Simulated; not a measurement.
## CdSe, one cell by several methods

```yaml
crystal:
  lattice:
    - [4.34609, 0.00000, 0.00000]
    - [-2.17304, 3.76382, 0.00000]
    - [0.00000, 0.00000, 7.08984]
  atoms:
    - { symbol: Cd, position: [0.66667, 0.33333, 0.49995] }
    - { symbol: Cd, position: [0.33333, 0.66667, 0.99995] }
    - { symbol: Se, position: [0.66667, 0.33333, 0.87591] }
    - { symbol: Se, position: [0.33333, 0.66667, 0.37591] }
```

Atom numbers follow the list: Cd1, Cd2, Se3, Se4.

The cell is the one relaxed in the Materials Project (mp-1070), not relaxed further here; entries there can be hypothetical.

All numbers are computed: DFT, r2SCAN, PAW with the program's default frozen-core files, scalar-relativistic; DFT, r2SCAN, all-electron PAW with datasets made for the crystal, scalar-relativistic; DFT, r2SCAN, all-electron LAPW, scalar-relativistic.

For PAW: a Γ-centred 8×8×5 k mesh, Fermi–Dirac smearing of 0.01 eV, cutoff 500 eV, no spin polarisation; the PAW files were made with PBE, and the program remakes their frozen cores for this functional. The crystal-made all-electron datasets (AE datasets) take a cutoff of 340 eV at this cell. LAPW targets a basis error of 1 meV/atom. The runs share mesh, smearing and spin set-up. Plane-wave (PAW) pressures include the program's estimate of the Pulay term.

Stress and pressure are positive in compression.

Spin–orbit coupling is left out, which moves gradients at and beside heavy atoms by some per cent and at worst by a factor of two.

Levels count from the top of the valence band.

```json
{"quantity": "pressure (GPa)", "PAW": "-0.23", "AE datasets": "-0.23", "LAPW": "-0.23"}
{"quantity": "band gap (eV)", "PAW": "1.094", "AE datasets": "1.100", "LAPW": "1.100"}
{"quantity": "highest filled level at Γ (eV)", "PAW": "0.000", "AE datasets": "0.000", "LAPW": "0.000"}
{"quantity": "lowest empty level at Γ (eV)", "PAW": "1.094", "AE datasets": "1.100", "LAPW": "1.100"}
{"quantity": "highest filled level at L (eV)", "PAW": "-1.289", "AE datasets": "-1.288", "LAPW": "-1.288"}
{"quantity": "lowest empty level at L (eV)", "PAW": "3.337", "AE datasets": "3.341", "LAPW": "3.341"}
{"quantity": "highest filled level at M (eV)", "PAW": "-0.722", "AE datasets": "-0.722", "LAPW": "-0.722"}
{"quantity": "lowest empty level at M (eV)", "PAW": "3.620", "AE datasets": "3.625", "LAPW": "3.625"}
{"quantity": "field gradient Vzz at Cd1 (10²¹ V/m²)", "PAW": "0.27", "AE datasets": "0.28", "LAPW": "–"}
{"quantity": "field gradient Vzz at Se3 (10²¹ V/m²)", "PAW": "0.15", "AE datasets": "0.15", "LAPW": "–"}
```

PAW's pressure differs from the LAPW value by about 0.01 GPa or less.

Timing: 3 timed runs behind this (inputs of 4 atoms) took 58 s to 2.4 min of wall time each, on one thread of Intel Xeon 6975P-C (Granite Rapids). Launch command: `dft run input.yaml --threads 1 --pin off --max-ram 4096MiB --backend cpu --events-out ev --progress --plain --runs-dir out`. The hosts were shared, and the program was a development build.
